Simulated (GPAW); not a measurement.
# ZrSeS (P3m1) in GPAW: reference runs

Reference runs on ZrSeS: the cell as given and a disturbed copy.

Program: GPAW 26.7.0. These are calculated values, not measurements. Logs are shortened: lines on timing, memory, paths and dates and some standing lists are left out, and cuts for length are marked. The log counts tension as positive stress, the text compression.

**1. The crystal as given**

Symmetry: P3m1, No. 156, trigonal system. The conventional cell has a = 3.750 Å, b = 3.750 Å, c = 6.235 Å, α = 90.00°, β = 90.00°, γ = 120.00°. Around Zr (site symmetry 3m) lie 3 S at 2.57 Å and 3 Se at 2.70 Å. Around Se (site symmetry 3m) lie 3 Zr at 2.70 Å. S (site symmetry 3m) is surrounded by 3 Zr at 2.57 Å.

The cell comes from a database or a generator and needn't be the stable form of this composition.

**2. Single point, PBE**

Input file run.py:

```python
from ase import Atoms
from ase.dft.bandgap import bandgap
from ase.io import write
from ase.units import Bohr, GPa
from gpaw import GPAW, PW
from gpaw.elf import elf_from_dft_calculation

atoms = Atoms(['Zr', 'Se', 'S'],
              cell=[[3.7500238339, 0.0, 0.0],
                    [-1.8750119169, 3.2476159049, 0.0],
                    [0.0, 0.0, 6.2348208942]],
              scaled_positions=[[0.0, 0.0, 0.01250955],
                                [0.6666666667, 0.3333333333, 0.75337843],
                                [0.3333333333, 0.6666666667, 0.23411203]],
              pbc=True)

calc = GPAW(mode=PW(600),
            xc='PBE',
            kpts={'size': (8, 8, 5), 'gamma': True},
            occupations={'name': 'fermi-dirac', 'width': 0.05},
            nbands=24,
            convergence={'density': 1e-05, 'energy': 1e-05},
            maxiter=150,
            txt='gpaw.txt')
atoms.calc = calc
energy = atoms.get_potential_energy()
forces = atoms.get_forces()
stress = atoms.get_stress()
calc.write('gs.gpw')
write('result.traj', atoms)
print(f'Energy: {energy:.6f} eV')
print('Forces (eV/A):')
print(forces.round(4))
print('Stress (GPa):', (stress / GPa).round(3))
print('Fermi level:', round(calc.get_fermi_level(), 4), 'eV')
print(f'Gap: {bandgap(calc)[0]:.4f} eV, direct: {bandgap(calc, direct=True)[0]:.4f} eV')

# fields on the real-space grid
write('density.cube', atoms, data=calc.get_pseudo_density() * Bohr**3)
write('potential.cube', atoms, data=calc.get_electrostatic_potential())
write('elf.cube', atoms, data=elf_from_dft_calculation(calc).data)
```

Potentials or basis: GPAW PAW data sets (gpaw-data 1.2.1), pw.

Started as:

```console
$ OMP_NUM_THREADS=1 python run.py
```

gpaw.txt:

```text
__  _  _
 | _ |_)|_||  |
 |__||  | ||/\| - 26.7.0

Input parameters:
  mode=PW(ecut=600.0),
  convergence={'density': 1e-05, 'energy': 1e-05},
  kpts=MonkhorstPack(size=(8, 8, 5), gamma=True),
  maxiter=150,
  nbands=24,
  occupations=Occupations(name='fermi-dirac', width=0.05),
  xc=XC(name='PBE')

Diagonalizing LCAO Hamiltonian
Converting LCAO to pw mode

            Se

        S

       Zr

Atoms  # Å, Bohr magnetons
|   | symbol |         x |        y |        z |    initial magnetic moments |
|---|--------|-----------|----------|----------|-----------------------------|
| 0 |     Zr |  0.000000 | 0.000000 | 0.077995 | ( 0.0000,  0.0000,  0.0000) |
| 1 |     Se |  1.875012 | 1.082539 | 4.697180 | ( 0.0000,  0.0000,  0.0000) |
| 2 |      S | -0.000000 | 2.165077 | 1.459647 | ( 0.0000,  0.0000,  0.0000) |

Unit cell  # Å
| periodic |         x |        y |        z |  lengths |     angles |
|----------|-----------|----------|----------|----------|------------|
|      yes |  3.750024 | 0.000000 | 0.000000 | 3.750024 |  90.000000 |
|      yes | -1.875012 | 3.247616 | 0.000000 | 3.750024 |  90.000000 |
|      yes |  0.000000 | 0.000000 | 6.234821 | 6.234821 | 120.000000 |

Number of symmetries: 6
Symmetry operations  # r_c * U_cc + t_c -> r_c
|   | kind |            matrix            |
|---|------|------------------------------|
| 0 |  σ   |  1, 1, 0,  0,-1, 0,  0, 0, 1 |
| 1 |  E   |  1, 0, 0,  0, 1, 0,  0, 0, 1 |
| 2 |  C3  |  0, 1, 0, -1,-1, 0,  0, 0, 1 |
| 3 |  σ   |  0,-1, 0, -1, 0, 0,  0, 0, 1 |
| 4 |  σ   | -1, 0, 0,  1, 1, 0,  0, 0, 1 |
| 5 |  C3  | -1,-1, 0,  1, 0, 0,  0, 0, 1 |

BZ-sampling:
  Number of BZ points: 320
  Number of IBZ points: 40

  Monkhorst-Pack size: [8, 8, 5]
  Monkhorst-Pack shift: [0.0625, 0.0625, 0.0]

K-points  # in reciprocal-cell coordinates
|     |                                coordinates |     weight |
|-----|--------------------------------------------|------------|
|   0 | (  0.00000000,   0.00000000,   0.00000000) | 0.00312500 |
|   1 | (  0.00000000,   0.00000000,   0.20000000) | 0.00625000 |
|   2 | (  0.00000000,   0.00000000,   0.40000000) | 0.00625000 |
|   3 | (  0.12500000,   0.00000000,  -0.40000000) | 0.01875000 |
|   4 | (  0.12500000,   0.00000000,  -0.20000000) | 0.01875000 |
|   5 | (  0.12500000,   0.00000000,   0.00000000) | 0.01875000 |
|   6 | (  0.12500000,   0.00000000,   0.20000000) | 0.01875000 |
|   7 | (  0.12500000,   0.00000000,   0.40000000) | 0.01875000 |
|   8 | (  0.25000000,  -0.12500000,   0.00000000) | 0.01875000 |
|   9 | (  0.25000000,  -0.12500000,   0.20000000) | 0.03750000 |
| ... |                                            |            |
|  39 | (  0.50000000,   0.50000000,   0.40000000) | 0.01875000 |

Plane wave coefficients: 2581
Cutoff: 600.0 eV

Spin-components: 1 (collinear spins)
Bands:           24
Projectors:      16
Spin-degeneracy: 2
Datatype:        complex128

Parallelization:
  kpt:    1
  domain: 1
  band:   1

Density:
  Valence electrons: 24.0
  Components: 1
  Grid points: [24 24 36]
  Charge: 0.0  # |e|

Potential:
  Grid points: [24 24 36]

species:
  Zr:
    name:    Zirconium
    Z:       40.0
    valence: 12
    core:    28
    charge:  0.0  # [|e|]
    compensation charges:
      type: gauss
      rc: 0.40  # [Å]
      lmax: 2
    cutoffs:
      filter: 2.39  # [Å]
      core: 1.59  # [Å]
    projectors
    | kind |    occ | energy [eV] | rcut [Å] |
    |------|--------|-------------|----------|
    |   4s |  2.000 |     -54.478 |    1.323 |
    |   5s |  2.000 |      -4.438 |    1.323 |
    |   4p |  6.000 |     -32.467 |    1.334 |
    |   5p |  0.000 |      -1.470 |    1.334 |
    |   4d |  2.000 |      -3.600 |    1.244 |
    |    d |        |      23.611 |    1.244 |

    Using partial waves for Zr as LCAO basis

  Se:
    name:    Selenium
    Z:       34.0
    valence: 6
    core:    28
    charge:  0.0  # [|e|]
    compensation charges:
      type: gauss
      rc: 0.27  # [Å]
      lmax: 2
    cutoffs:
      filter: 1.77  # [Å]
      core: 2.67  # [Å]
    projectors
    | kind |    occ | energy [eV] | rcut [Å] |
    |------|--------|-------------|----------|
    |   4s |  2.000 |     -17.277 |    0.847 |
    |   4p |  4.000 |      -6.512 |    1.005 |
    |    s |        |       9.935 |    0.847 |
    |    p |        |      20.699 |    1.005 |
    |    d |        |       0.000 |    0.847 |

    Using partial waves for Se as LCAO basis

  S:
    name:    Sulfur
    Z:       16.0
    valence: 6
    core:    10
    charge:  0.0  # [|e|]
    compensation charges:
      type: gauss
      rc: 0.24  # [Å]
      lmax: 2
    cutoffs:
      filter: 1.77  # [Å]
      core: 1.66  # [Å]
    projectors
    | kind |    occ | energy [eV] | rcut [Å] |
    |------|--------|-------------|----------|
    |   3s |  2.000 |     -17.254 |    0.974 |
    |   3p |  4.000 |      -7.008 |    0.979 |
    |    s |        |       9.957 |    0.974 |
    |    p |        |      20.203 |    0.979 |
    |    d |        |       0.000 |    0.900 |

    Using partial waves for S as LCAO basis

Reference energy: -174854.723263  # eV

eigensolver:
  PPCG
  Converge bands: occupied
  niter=2

density mixing:
  MSR1-Mixer
  Pratt-step length: 0.05
  Maximum mixing coefficient: 0.75
  Old densities: 10
  SVD Regularization: 0.005
  Good broyden scale: 1.0
  Trust region scale: 1.0
  Backstep threshold: 4.0
  History deletion threshold: 6.0
  Fourier metric: weight=20.0, sigma=0.015

occupation numbers:
  Fermi-Dirac:
    width: 0.0500  # eV

poisson solver:
  ecut: 4800.0  # eV

xc functional:
  name: PBE with 2 nearest neighbor stencil

convergence criteria:
[... 6 lines left out ...]
|iter     | |      energy | eigst |  dens |
|---------|-|-------------|-------|-------|
|iter:   1| |  -19.982245 | +0.15 |       |
|iter:   2| |  -19.843841 | -1.65 | -1.05 |
|iter:   3| |  -19.404189 | -1.31 | -1.10 |
|iter:   4| |  -19.403346 | -2.30 | -1.58 |
|iter:   5| |  -19.400432 | -2.94 | -1.84 |
|iter:   6| |  -19.398102 | -3.38 | -2.03 |
|iter:   7| |  -19.398054 | -4.71 | -3.04 |
|iter:   8| |  -19.398050c| -5.94 | -3.35 |
|iter:   9| |  -19.398051c| -7.01 | -3.82 |
|iter:  10| |  -19.398051c| -7.52c| -4.55 |
|iter:  11| |  -19.398051c| -8.03c| -5.30c|

Converged in 11 steps
Energy contributions relative to reference atoms: (reference = -174854.723263)

Energy contributions:
  Kinetic:          19.465902
  Coulomb:         -22.711157
  Zero:              0.381349
  External:          0.000000
  Xc:              -16.534130
  Entropy:          -0.000031
  Spinorbit:         0.000000
  ----------------------------
  Free energy:     -19.398067
  Extrapolated:    -19.398051

dipole moment: (-6.341190, -12.143556, -20.851807)  # |e|*Ang

Fermi level: 5.261
Eigenvalues  # (at kpt = [0.000, 0.000, 0.000])
| band index |      eig [eV] | occ [0-2] |
|------------|---------------|-----------|
|          0 |       -44.380 |     2.000 |
|        ... |               |           |
|          4 |        -7.970 |     2.000 |
|          5 |        -6.727 |     2.000 |
|          6 |         0.510 |     2.000 |
|          7 |         2.046 |     2.000 |
|          8 |         2.046 |     2.000 |
|          9 |         4.713 |     2.000 |
[... 8 lines left out ...]
|         18 |        10.492 |     0.000 |
|         19 |        14.168 |     0.000 |
|        ... |               |           |
|         23 |        18.157 |     0.000 |

Gap: 0.711 eV
Transition (v -> c):
  (s=0, k=0, n=11, [0.00, 0.00, 0.00]) -> (s=0, k=39, n=12, [0.50, 0.50, 0.40])
Direct/indirect transitions are different
Direct gap: 1.267 eV
Transition at: (s=0, k=0, n=11, [0.00, 0.00, 0.00])

Forces  # eV/Ang
|        x |        y |        z |
|----------|----------|----------|
| -0.00000 | -0.00000 |  0.11054 |  # Zr   0
|  0.00000 |  0.00000 | -0.10541 |  # Se   1
| -0.00000 | -0.00000 | -0.00488 |  # S    2

Stress tensor  # eV/Ang^3
|         x |         y |         z |
|-----------|-----------|-----------|
|  0.000835 | -0.000000 |  0.000000 |
| -0.000000 |  0.000835 | -0.000000 |
|  0.000000 | -0.000000 | -0.006352 |

# Writing to gs.gpw (mode='')
```

Wall time 47 s (1 thread of Arm Neoverse V2, shared host); peak memory 0.22 GiB.

What came out:

```yaml
Free_energy: -19.3981 eV
Pressure: 0.3 GPa
Largest_force: 0.111 eV/Å
Band_gap_on_the_k_mesh: 0.71 eV, indirect (least direct gap 1.27 eV)
```

Forces in eV/Å, atoms in the order of the input:
```
Zr   0.000  0.000  0.111
Se   0.000  0.000 -0.105
S    0.000  0.000 -0.005
```

Levels at points of the mesh, in eV from the valence-band top:
| k point | band 8 | band 9 | band 10 | band 11 | band 12 | band 13 | band 14 | band 15 | band 16 | band 17 |
| --- | --- | --- | --- | --- | --- | --- | --- | --- | --- | --- |
| (0.00, 0.00, 0.00) | -2.88 | -2.88 | -0.21 | 0.00 | 0.00 | 1.27 | 1.27 | 1.97 | 4.62 | 4.62 |
| (0.50, 0.50, 0.00) | -2.83 | -2.63 | -2.58 | -1.83 | -1.15 | 0.85 | 2.81 | 3.08 | 5.22 | 5.24 |

Caveat: an odd mesh through Γ misses points on the zone boundary, where band edges often lie; this functional lacks dispersion, which binds the layers, so the pressure and a relaxed spacing across them are unreliable.

**3. Single point, PBE (atoms moved at random, drawn with an rms of 0.05 Å)**

Input file run.py:

```python
from ase import Atoms
from ase.dft.bandgap import bandgap
from ase.io import write
from ase.units import GPa
from gpaw import GPAW, PW

atoms = Atoms(['Zr', 'Se', 'S'],
              cell=[[3.7500238339, 0.0, 0.0],
                    [-1.8750119169, 3.2476159049, 0.0],
                    [0.0, 0.0, 6.2348208942]],
              scaled_positions=[[-0.009991, -0.021095, 0.015026],
                                [0.663443, 0.335956, 0.756867],
                                [0.34047, 0.663135, 0.230975]],
              pbc=True)

calc = GPAW(mode=PW(600),
            xc='PBE',
            kpts={'size': (8, 8, 5), 'gamma': True},
            occupations={'name': 'fermi-dirac', 'width': 0.05},
            nbands=24,
            convergence={'density': 1e-05, 'energy': 1e-05},
            maxiter=150,
            txt='gpaw.txt')
atoms.calc = calc
energy = atoms.get_potential_energy()
forces = atoms.get_forces()
stress = atoms.get_stress()
calc.write('gs.gpw')
write('result.traj', atoms)
print(f'Energy: {energy:.6f} eV')
print('Forces (eV/A):')
print(forces.round(4))
print('Stress (GPa):', (stress / GPa).round(3))
print('Fermi level:', round(calc.get_fermi_level(), 4), 'eV')
print(f'Gap: {bandgap(calc)[0]:.4f} eV, direct: {bandgap(calc, direct=True)[0]:.4f} eV')
```

Potentials or basis: GPAW PAW data sets (gpaw-data 1.2.1), pw.

Started as:

```console
$ OMP_NUM_THREADS=1 python run.py
```

gpaw.txt:

```text
__  _  _
 | _ |_)|_||  |
 |__||  | ||/\| - 26.7.0

Input parameters:
  mode=PW(ecut=600.0),
  convergence={'density': 1e-05, 'energy': 1e-05},
  kpts=MonkhorstPack(size=(8, 8, 5), gamma=True),
  maxiter=150,
  nbands=24,
  occupations=Occupations(name='fermi-dirac', width=0.05),
  xc=XC(name='PBE')

Diagonalizing LCAO Hamiltonian
Converting LCAO to pw mode

            Se

         S

       Zr

Atoms  # Å, Bohr magnetons
|   | symbol |        x |         y |        z |    initial magnetic moments |
|---|--------|----------|-----------|----------|-----------------------------|
| 0 |     Zr | 0.002087 | -0.068508 | 0.093684 | ( 0.0000,  0.0000,  0.0000) |
| 1 |     Se | 1.858006 |  1.091056 | 4.718930 | ( 0.0000,  0.0000,  0.0000) |
| 2 |      S | 0.033385 |  2.153608 | 1.440088 | ( 0.0000,  0.0000,  0.0000) |

Unit cell  # Å
| periodic |         x |        y |        z |  lengths |     angles |
|----------|-----------|----------|----------|----------|------------|
|      yes |  3.750024 | 0.000000 | 0.000000 | 3.750024 |  90.000000 |
|      yes | -1.875012 | 3.247616 | 0.000000 | 3.750024 |  90.000000 |
|      yes |  0.000000 | 0.000000 | 6.234821 | 6.234821 | 120.000000 |

Number of symmetries: 1
Symmetry operations  # r_c * U_cc + t_c -> r_c
|   | kind |            matrix            |
|---|------|------------------------------|
| 0 |  E   |  1, 0, 0,  0, 1, 0,  0, 0, 1 |

BZ-sampling:
  Number of BZ points: 320
  Number of IBZ points: 162

  Monkhorst-Pack size: [8, 8, 5]
  Monkhorst-Pack shift: [0.0625, 0.0625, 0.0]
[... 148 lines left out ...]

SCF iterations
|iter     | |      energy | eigst |  dens |
|---------|-|-------------|-------|-------|
|iter:   1| |  -19.960426 | +0.16 |       |
|iter:   2| |  -19.826283 | -1.63 | -1.06 |
|iter:   3| |  -19.387938 | -1.30 | -1.10 |
|iter:   4| |  -19.386850 | -2.27 | -1.58 |
|iter:   5| |  -19.381502 | -2.91 | -1.83 |
|iter:   6| |  -19.379712 | -3.40 | -2.04 |
|iter:   7| |  -19.379644 | -4.71 | -3.00 |
|iter:   8| |  -19.379642c| -5.89 | -3.32 |
|iter:   9| |  -19.379644c| -6.96 | -3.81 |
|iter:  10| |  -19.379644c| -7.50c| -4.52 |
|iter:  11| |  -19.379644c| -7.99c| -5.25c|

Converged in 11 steps
Energy contributions relative to reference atoms: (reference = -174854.723263)

Energy contributions:
  Kinetic:          21.483368
  Coulomb:         -24.338805
  Zero:              0.377498
  External:          0.000000
  Xc:              -16.901698
  Entropy:          -0.000015
  Spinorbit:         0.000000
  ----------------------------
  Free energy:     -19.379651
  Extrapolated:    -19.379644

dipole moment: (7.398205, 10.662261, -20.472453)  # |e|*Ang

Fermi level: 5.276
Eigenvalues  # (at kpt = [0.000, 0.000, 0.000])
| band index |      eig [eV] | occ [0-2] |
|------------|---------------|-----------|
|          0 |       -44.342 |     2.000 |
|        ... |               |           |
|          4 |        -8.016 |     2.000 |
|          5 |        -6.742 |     2.000 |
|          6 |         0.498 |     2.000 |
|          7 |         1.908 |     2.000 |
|          8 |         1.961 |     2.000 |
|          9 |         4.668 |     2.000 |
[... 8 lines left out ...]
|         18 |        10.563 |     0.000 |
|         19 |        14.144 |     0.000 |
|        ... |               |           |
|         23 |        18.195 |     0.000 |

Gap: 0.736 eV
Transition (v -> c):
  (s=0, k=0, n=11, [0.00, 0.00, 0.00]) -> (s=0, k=143, n=12, [0.50, 0.00, 0.40])
Direct/indirect transitions are different
Direct gap: 1.282 eV
Transition at: (s=0, k=0, n=11, [0.00, 0.00, 0.00])

Forces  # eV/Ang
|        x |        y |        z |
|----------|----------|----------|
|  0.09274 |  0.22294 | -0.06435 |  # Zr   0
|  0.13631 | -0.14433 | -0.26337 |  # Se   1
| -0.22906 | -0.07860 |  0.32795 |  # S    2

Stress tensor  # eV/Ang^3
|         x |         y |         z |
|-----------|-----------|-----------|
| -0.005368 | -0.002591 |  0.006852 |
| -0.002591 | -0.004931 | -0.001599 |
|  0.006852 | -0.001599 | -0.015207 |

# Writing to gs.gpw (mode='')
```

Run time: 2.9 min. Hardware: 1 thread of Arm Neoverse V2, shared host; peak memory 0.42 GiB.

What came out:

```yaml
Free_energy: -19.3797 eV
Pressure: 1.4 GPa
Largest_force: 0.408 eV/Å
Band_gap_on_the_k_mesh: 0.74 eV, indirect (least direct gap 1.28 eV)
```

Forces in eV/Å, atoms in the order of the input:
```
Zr   0.093  0.223 -0.064
Se   0.136 -0.144 -0.263
S   -0.229 -0.079  0.328
```

Levels at points of the mesh, in eV from the valence-band top:
| k point | band 8 | band 9 | band 10 | band 11 | band 12 | band 13 | band 14 | band 15 | band 16 | band 17 |
| --- | --- | --- | --- | --- | --- | --- | --- | --- | --- | --- |
| (0.00, 0.00, 0.00) | -3.01 | -2.96 | -0.25 | -0.08 | 0.00 | 1.28 | 1.34 | 2.06 | 4.63 | 4.73 |
| (0.00, 0.50, 0.00) | -2.84 | -2.76 | -2.61 | -1.81 | -1.12 | 0.93 | 2.81 | 3.07 | 5.29 | 5.40 |
| (0.50, 0.00, 0.00) | -2.83 | -2.64 | -2.55 | -1.84 | -1.19 | 0.88 | 2.79 | 3.03 | 5.11 | 5.29 |
| (0.50, 0.50, 0.00) | -2.91 | -2.73 | -2.62 | -1.75 | -1.18 | 0.94 | 2.80 | 3.06 | 5.15 | 5.30 |

Caveat: an odd mesh through Γ misses points on the zone boundary, where band edges often lie.
